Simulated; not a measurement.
# LaCoAsO (P4/nmm): equation of state

An exercise on one series of results from a longer session: the logs are not shown, and one member is left open.

Program: an electronic-structure code. Level of theory: DFT PBE, scalar-relativistic, plane waves, PAW. These are calculated values, not measurements.

Spin polarisation is switched off on purpose; where the compound carries moments, volume, stiffness and gap are then not the real material's.

**Starting point**

It takes space group P4/nmm (No. 129, tetragonal). The conventional cell has a = 4.038 Å, b = 4.038 Å, c = 8.546 Å, α = 90.00°, β = 90.00°, γ = 90.00°. La (site symmetry 4mm) has 4 O at 2.37 Å as nearest neighbours. Around Co (site symmetry -4m2) lie 4 As at 2.34 Å. As (site symmetry 4mm) is surrounded by 4 Co at 2.34 Å. O (site symmetry -4m2) has 4 La at 2.37 Å as nearest neighbours.

Structure file:

```cif
data_structure
_symmetry_space_group_name_H-M 'P 1'
_symmetry_Int_Tables_number 1
_cell_length_a 4.0381
_cell_length_b 4.0381
_cell_length_c 8.5460
_cell_angle_alpha 90.000
_cell_angle_beta 90.000
_cell_angle_gamma 90.000
_cell_volume 139.36
loop_
_atom_site_label
_atom_site_type_symbol
_atom_site_fract_x
_atom_site_fract_y
_atom_site_fract_z
_atom_site_occupancy
La1 La 0.00000 0.50000 0.85441 1
La2 La 0.50000 0.00000 0.14559 1
Co1 Co 0.00000 0.00000 0.50000 1
Co2 Co 0.50000 0.50000 0.50000 1
As1 As 0.00000 0.50000 0.36177 1
As2 As 0.50000 0.00000 0.63823 1
O1 O 0.00000 0.00000 0.00000 1
O2 O 0.50000 0.50000 0.00000 1
```

An earlier run at PBE left this cell at 17.419 Å³/atom and 0.02 GPa (8×8×4 mesh).

Volume factors to run: 0.980, 1.020, 0.960, 1.040.

Set-up of the first run:

input.yaml reads:

```yaml
crystal:
  lattice:
    - [4.0110290436, 0.0, 0.0]
    - [0.0, 4.0110290436, 0.0]
    - [0.0, 0.0, 8.4886561374]
  atoms:
    - { symbol: La, position: [0.0, 0.5, 0.854414349] }
    - { symbol: La, position: [0.5, 0.0, 0.145585651] }
    - { symbol: Co, position: [0.0, 0.0, 0.5] }
    - { symbol: Co, position: [0.5, 0.5, 0.5] }
    - { symbol: As, position: [0.0, 0.5, 0.3617724071] }
    - { symbol: As, position: [0.5, 0.0, 0.6382275929] }
    - { symbol: O, position: [0.0, 0.0, 0.0] }
    - { symbol: O, position: [0.5, 0.5, 0.0] }
basis:
  ecutwfc: 420
  ecutrho_ratio: 4
kpoints:
  mp_grid: { grid: [8, 8, 4] }
hamiltonian:
  xc: pbe
scf:
  occupations: { method: gaussian, width: 0.05 }
output:
  forces: true
  stress: true
  eigenvalues: true
relax:
  f_tol: 0.01
  max_steps: 40
  cell: { stress_tol: 0.1, fix: [volume] }
```

Launch:

```sh
dft run input.yaml --threads 1 --pin off --max-ram 2560MiB --backend cpu --events-out ev --progress --plain --runs-dir out
```

Among the steps run: Scaling the volume by 0.980; At 1.020 of the relaxed volume; Volume × 0.960; Volume × 1.040.

One table of the session follows, with a row left open; its other results are not shown here.

It belongs to the step «The fit». 

| volume (Å³/atom) | energy (meV/atom) | pressure (GPa) |
| --- | --- | --- |
| 16.723 | 8.53 | 4.05 |
| 17.071 | ? | ? |
| 17.419 | 0.00 | 0.02 |
| 17.768 | 1.82 | -1.68 |
| 18.116 | 7.13 | -3.19 |

**Question.** Estimate the row for volume (Å³/atom) = 17.071.

Worked estimate for «energy (meV/atom)». A straight line through the neighbours (16.723, 8.53) and (17.419, 0.00) gives 8.53 + (0.00 − 8.53) × (17.071 − 16.723) / (17.419 − 16.723) = 4.26; a parabola fitted to 3 rows on both sides gives 2.24.

As computed: energy (meV/atom): 2.08; pressure (GPa): 1.93. In «energy (meV/atom)» the line misses by +2.18 and the parabola by +0.16.

Timing: 5 of the runs behind this (inputs of 8 atoms) took 4.9 to 5.7 min of wall time each (median 5.2 min), on one thread of Intel Xeon at 2.5 GHz (Skylake/Cascade Lake). The hosts were shared with other jobs. The program was a development build.
